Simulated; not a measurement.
# GdSi₂Ni₂, space group I4/mmm: a dry run that shows the plan

With the program's Python interface.

Notebook, run cell by cell (the value of a cell's last expression is shown):

```python
import warnings

import dft
from ase import Atoms
```

```python
params = {
    "xc": "lda",
    "occupations": "fermi_dirac",
}
```

```python
warnings.simplefilter("ignore", dft.DeckWarning)
```

```python
atoms = Atoms(
    ["Gd", "Si", "Si", "Ni", "Ni"],
    scaled_positions=[
        (0.0, 0.0, 0.0),
        (0.62875996, 0.62875996, 0.0),
        (0.37124004, 0.37124004, 0.0),
        (0.25, 0.75, 0.5),
        (0.75, 0.25, 0.5),
    ],
    cell=[
        (-1.98451764, 1.98451764, 4.7653204),
        (1.98451764, -1.98451764, 4.7653204),
        (1.98451764, 1.98451764, -4.7653204),
    ],
    pbc=True,
)
atoms.set_initial_magnetic_moments([4.9, 0.0, 0.0, 1.0, 1.0])
xtal = dft.Crystal.from_ase(atoms)
```

```python
job = (
    xtal.calculation()
    .functional(params["xc"])
    .basis(21 * dft.Ha)
    .kpoints(8)
    .occupations(params["occupations"], width=150 * dft.meV)
    .spin("collinear")
)
session = job.session()
print("features:", ", ".join(session.active_features))
print("SCF threshold (eV):", session.dr2_threshold)
planned = session.plan(dry_run=True)
told = planned.describe()
for name in ("ecut_ev", "ecutrho_ev", "n_bands", "nominal_top_band", "n_pw_range", "fft_dense", "fft_smooth", "n_sym_ops", "cell_volume_ang3"):
    print(f"{name:18s} {told[name]}")
for notice in planned.prep()["deck_notices"]:
    print("resolved:", notice["kind"])
```

    features: AnyPaw, Paw, LdaXc, FractionalOccupations, CollinearSpin
    SCF threshold (eV): 1e-07
    ecut_ev            571.4391111657479
    ecutrho_ev         2285.7564446629917
    n_bands            43
    nominal_top_band   31
    n_pw_range         [2312, 2351]
    fft_dense          [45, 45, 45]
    fft_smooth         [45, 45, 45]
    n_sym_ops          16
    cell_volume_ang3   75.06924096019416
    resolved: cutoff_auto_derived
    resolved: fft_grid_basis_resolved
    resolved: n_bands_auto_derived
    resolved: mixing_algorithm_auto_resolved
    resolved: given_moment_on_shells
    resolved: check_enabled

The structure comes from a database and needn't be a stable phase.

Cost: the run behind this (5 atoms in its input) needed 1.4 s (wall time) on one thread of AMD EPYC 7R43 (Zen 3). The host was shared, and the program was a development build.
